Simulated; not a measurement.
# Vacancy hop by nudged elastic band: LiSn

input.yaml:

```yaml
crystal:
  lattice:
    - [10.4667015, 0.0, 0.0]
    - [0.0, 6.43793246, 0.0]
    - [-1.96168661, 0.0, 7.58528134]
  atoms:
    - { symbol: Li, position: [0.13033007, 0.24820091, 0.33369036] }
    - { symbol: Li, position: [0.37139944, 0.24847463, 0.66348514] }
    - { symbol: Sn, position: [0.11982569, 0.00026365, 0.66155309] }
    - { symbol: Sn, position: [0.38240147, -0.00041374, 0.3436644] }
    - { symbol: Li, position: [0.24998963, 0.24995259, 0.00210013] }
    - { symbol: Sn, position: [0.00153664, -0.00067926, 0.00414519] }
    - { symbol: Li, position: [0.1322162, 0.74787642, 0.32977603] }
    - { symbol: Li, position: [0.36846181, 0.75090385, 0.66320135] }
    - { symbol: Sn, position: [0.11595252, 0.49774413, 0.66117993] }
    - { symbol: Sn, position: [0.38227234, 0.50435893, 0.33942106] }
    - { symbol: Li, position: [0.24525812, 0.75225593, 0.00080258] }
    - { symbol: Sn, position: [-0.0007907, 0.50526235, -0.00379631] }
    - { symbol: Li, position: [0.62920273, 0.25006328, 0.33207953] }
    - { symbol: Li, position: [0.86664925, 0.24837915, 0.66365554] }
    - { symbol: Sn, position: [0.61677233, -0.00297278, 0.65824737] }
    - { symbol: Sn, position: [0.88072664, -0.00200316, 0.33556318] }
    - { symbol: Sn, position: [0.49836655, 0.00148185, 0.00238302] }
    - { symbol: Li, position: [0.63233713, 0.75496004, 0.33437375] }
    - { symbol: Li, position: [0.86782579, 0.75092319, 0.66264801] }
    - { symbol: Sn, position: [0.6122915, 0.50266736, 0.66017441] }
    - { symbol: Sn, position: [0.88136716, 0.50293195, 0.33951445] }
    - { symbol: Li, position: [0.7488108, 0.75530065, -0.00165413] }
    - { symbol: Sn, position: [0.49867156, 0.49676591, -0.00379232] }
kpoints:
  mp_grid: { grid: [2, 2, 2] }
magnetization:
  spin_polarized: false
scf:
  occupations: { method: cold, width: 0.15 }
hamiltonian:
  pseudopotentials: { kind: paw }
  xc: pbesol
basis:
  ecutwfc: 420
neb:
  images: 5
  relax_end_points: true
  climbing: true
  f_tol: 0.1
  max_iterations: 40
  order_check: false
  final_atoms:
    - { symbol: Li, position: [0.13033007, 0.24820091, 0.33369036] }
    - { symbol: Li, position: [0.37139944, 0.24847463, 0.66348514] }
    - { symbol: Sn, position: [0.11982569, 0.00026365, 0.66155309] }
    - { symbol: Sn, position: [0.38240147, -0.00041374, 0.3436644] }
    - { symbol: Li, position: [0.24998963, 0.24995259, 0.00210013] }
    - { symbol: Sn, position: [0.00153664, -0.00067926, 0.00414519] }
    - { symbol: Li, position: [0.1322162, 0.74787642, 0.32977603] }
    - { symbol: Li, position: [0.36846181, 0.75090385, 0.66320135] }
    - { symbol: Sn, position: [0.11595252, 0.49774413, 0.66117993] }
    - { symbol: Sn, position: [0.38227234, 0.50435893, 0.33942106] }
    - { symbol: Li, position: [0.24525812, 0.75225593, 0.00080258] }
    - { symbol: Sn, position: [-0.0007907, 0.50526235, -0.00379631] }
    - { symbol: Li, position: [0.74900421, 0.24913429, -0.00127143] }
    - { symbol: Li, position: [0.86664925, 0.24837915, 0.66365554] }
    - { symbol: Sn, position: [0.61677233, -0.00297278, 0.65824737] }
    - { symbol: Sn, position: [0.88072664, -0.00200316, 0.33556318] }
    - { symbol: Sn, position: [0.49836655, 0.00148185, 0.00238302] }
    - { symbol: Li, position: [0.63233713, 0.75496004, 0.33437375] }
    - { symbol: Li, position: [0.86782579, 0.75092319, 0.66264801] }
    - { symbol: Sn, position: [0.6122915, 0.50266736, 0.66017441] }
    - { symbol: Sn, position: [0.88136716, 0.50293195, 0.33951445] }
    - { symbol: Li, position: [0.7488108, 0.75530065, -0.00165413] }
    - { symbol: Sn, position: [0.49867156, 0.49676591, -0.00379232] }
```

Launch command:

```bash
dft run input.yaml --threads 4 --pin off --max-ram 8192MiB --backend cpu --events-out ev --progress --plain --runs-dir out
```

Origin of the cell: a database entry, scaled a little.

The cell is 2×2×1 cells of LiSn with one Li taken out; atom 13 (Li) hops into the empty site, 3.17 Å away before the end points are relaxed. All atoms were shaken by about 0.02 Å first.

Output (shortened):

```
Warning: neb: disabling space-group detection — the band's intermediate images generally break the endpoint symmetry, so no spatial operation reduces the k-mesh or symmetrises the density, ex […]
Pseudopotentials: kind: paw
Pseudopotential: Li, paw, valence charge 3, recommended cutoff 420 eV (normal), Li.paw
Pseudopotential: Sn, paw, valence charge 14, recommended cutoff 420 eV (normal), Sn.paw
Functional definition: PBEsol
  exchange = pbesol_x
  correlation = pbesol_c
parallel-image band execution: 4 concurrent image workers
NEB image 0
Crystal: 23 atoms, lattice volume = 511.126 Å³
Basis set: ecut = 420 eV, 9977 PW (Γ), exchange–correlation on 144×90×108 points (8 copies of the dense FFT grid, shifted against one another)
Bands: 124, of which v1, the nominal top of the filled ones, is band 101 counted from 1 (100 counted from 0)
Symmetry: 1 space group operations
k-points: 8
[… 5 lines left out …]
Initial density: superposition of atomic densities (neutral atoms: chi_scale 0, normalization atom), corrected by the library's trained network
Functional: x = pbesol(κ = 0.804, μ = 0.123457), c = pbesol(β = 0.046)
SCF iter   1: F=—  HF=-73636.418182 eV  Δρ=3.43e-3  dr2=1.65e-1  defer=2
SCF iter   2: F=—  HF=-73636.388269 eV  S|Δr|=    0.00e0  Δρ=1.84e-3  dr2=5.86e-2  defer=2
SCF iter   3: F=—  HF=-73636.375178 eV  S|Δr|=    0.00e0  Δρ=4.62e-4  dr2=3.09e-3  defer=2
[… 3 lines left out …]
SCF iter   7: F=—  HF=-73636.374492 eV  S|Δr|=    0.00e0  Δρ=7.18e-6  dr2=1.08e-6  defer=2
SCF iter   8: F=—  HF=-73636.374492 eV  S|Δr|=    0.00e0  Δρ=3.04e-6  dr2=2.21e-7  defer=2
SCF iter   9: F=-73636.374492 eV  HF=-73636.374492 eV  S|Δr|=    0.00e0  Δρ=1.30e-6  dr2=2.74e-8
NEB iter   1: max|band force component| = 6.377e-1 eV/Å  barrier→ = 0.6681 eV  barrier← = 0.6371 eV  Δτ_max = 0.1996 Å  (64 SCF iters)
NEB iter   2: max|band force component| = 2.174e-1 eV/Å  barrier→ = 0.3666 eV  barrier← = 0.3356 eV  CI = image 3  Δτ_max = 0.0763 Å  (45 SCF iters)
NEB iter   3: max|band force component| = 2.486e-1 eV/Å  barrier→ = 0.3049 eV  barrier← = 0.2739 eV  CI = image 3  Δτ_max = 0.0384 Å  (39 SCF iters)
NEB iter   4: max|band force component| = 2.134e-1 eV/Å  barrier→ = 0.2821 eV  barrier← = 0.2512 eV  CI = image 3  Δτ_max = 0.0771 Å  (35 SCF iters)
NEB iter   5: max|band force component| = 2.611e-1 eV/Å  barrier→ = 0.2674 eV  barrier← = 0.2364 eV  CI = image 3  Δτ_max = 0.0310 Å  (42 SCF iters)
NEB iter   6: max|band force component| = 5.551e-2 eV/Å  barrier→ = 0.2552 eV  barrier← = 0.2242 eV  CI = image 3  Δτ_max = 0.0383 Å  (33 SCF iters)
NEB iter   7: max|band force component| = 5.485e-2 eV/Å  barrier→ = 0.2506 eV  barrier← = 0.2196 eV  CI = image 3  Δτ_max = 0.0504 Å  (7 SCF iters)
NEB iter   8: max|band force component| = 8.081e-2 eV/Å  barrier→ = 0.2453 eV  barrier← = 0.2143 eV  CI = image 3  Δτ_max = 0.0280 Å  (7 SCF iters)
NEB iter   9: max|band force component| = 9.863e-2 eV/Å  barrier→ = 0.2428 eV  barrier← = 0.2118 eV  CI = image 3  Δτ_max = 0.0384 Å  (7 SCF iters)
NEB iter  10: max|band force component| = 8.419e-2 eV/Å  barrier→ = 0.2399 eV  barrier← = 0.2089 eV  CI = image 3  Δτ_max = 0.0000 Å  (7 SCF iters)
--- NEB band (7 images, 10 band iterations, 286 SCF iterations, 152 more in tests of the images' electronic states and relaxations of end points) ---
  forward barrier  = 0.239938 eV
  backward barrier = 0.208942 eV
  lagrangian_above_aufbau_ev (what the smearing adds, to first order; not taken off the barriers): saddle image +0.001717 eV, end points +0.010020 and +0.000091 eV
  climbing image's point = of an order that was not read
  energies are F+E_penalty+E_count in eV, relative to image 0
  image     s (Å)  Δ vs image 0  max|band force component| (eV/Å)
      0    0.0000      0.000000                                 —
      1    0.6123      0.076792                          2.775e-2
      2    1.2246      0.184081                          7.834e-2
  *   3    1.8660      0.239938                          1.806e-2
      4    2.5278      0.188545                          8.419e-2
      5    3.1536      0.092398                          5.029e-2
      6    3.7797      0.030995                                 —
```

The converged band:

| image | path over all atoms (Å) | ΔF (eV) | Li x | y | z (Å) |
| --- | --- | --- | --- | --- | --- |
| 0 | 0.00 | 0.000 | 5.98 | 1.54 | 2.50 |
| 1 | 0.61 | 0.077 | 6.25 | 1.58 | 2.17 |
| 2 | 1.22 | 0.184 | 6.64 | 1.59 | 1.80 |
| 3 | 1.87 | 0.240 | 7.03 | 1.58 | 1.32 |
| 4 | 2.53 | 0.189 | 7.43 | 1.59 | 0.87 |
| 5 | 3.15 | 0.092 | 7.75 | 1.60 | 0.39 |
| 6 | 3.78 | 0.031 | 7.86 | 1.61 | -0.04 |

Highest image (3), forces in eV/Å:

```xyz
23
Lattice="10.467 0.000 0.000 0.000 6.438 0.000 -1.962 0.000 7.585" Properties=species:S:1:pos:R:3:forces:R:3 pbc="T T T" image=3
Li    0.827    1.631    2.542   -0.007   -0.002   -0.005
Li    2.473    1.688    5.044    0.004    0.004    0.001
Sn   -0.079    0.065    5.055    0.005    0.003   -0.001
Sn    3.376   -0.072    2.510   -0.005    0.011    0.002
Li    2.654    1.634    0.095   -0.004    0.000   -0.004
Sn    0.047    0.042    0.068   -0.006    0.009    0.002
Li    0.828    4.756    2.512   -0.004   -0.001   -0.002
Li    2.393    4.820    5.039    0.011   -0.002   -0.001
Sn   -0.159    3.142    5.080   -0.001   -0.002   -0.001
Sn    3.485    3.310    2.498   -0.005   -0.012   -0.003
Li    2.505    4.800   -0.118    0.001    0.003    0.007
Sn   -0.167    3.120   -0.036   -0.004   -0.007    0.008
Li    7.030    1.576    1.319    0.016    0.003   -0.006
Li    7.705    1.542    4.899   -0.007   -0.002    0.006
Sn    4.994    0.119    5.021    0.004   -0.017    0.004
Sn    8.789   -0.156    2.644    0.005    0.001   -0.004
Sn    5.093   -0.077   -0.086    0.009   -0.003   -0.007
Li    6.057    4.920    2.507    0.001    0.001    0.002
Li    7.684    4.843    5.158   -0.004   -0.004    0.003
Sn    5.176    3.137    4.953   -0.014    0.011    0.017
Sn    8.690    3.372    2.658    0.007   -0.002    0.002
Li    7.794    4.868   -0.020   -0.010    0.001   -0.012
Sn    5.195    3.332   -0.057    0.007    0.006   -0.007
```

Barrier of this path: 0.24 eV forwards, 0.21 eV backwards, after 10 band iterations.

Caveats: no moments, though an odd count or open d shells may carry them; the k mesh is coarse if the cell is a metal; a small cell with a neutral vacancy and no spin, whose shape can make like sites unlike; the cell is held at a rescaled volume, and strain moves barriers; the hop was drawn among near neighbours and need not be the easiest path; few images and a loose tolerance, and neither the top nor the ends were tested for their order.

Time: 11 min on 4 threads of AMD EPYC 7R43 64-Core Processor (Zen 3), with other jobs on the host, peak memory 3.4 GiB, from the program's own first density.
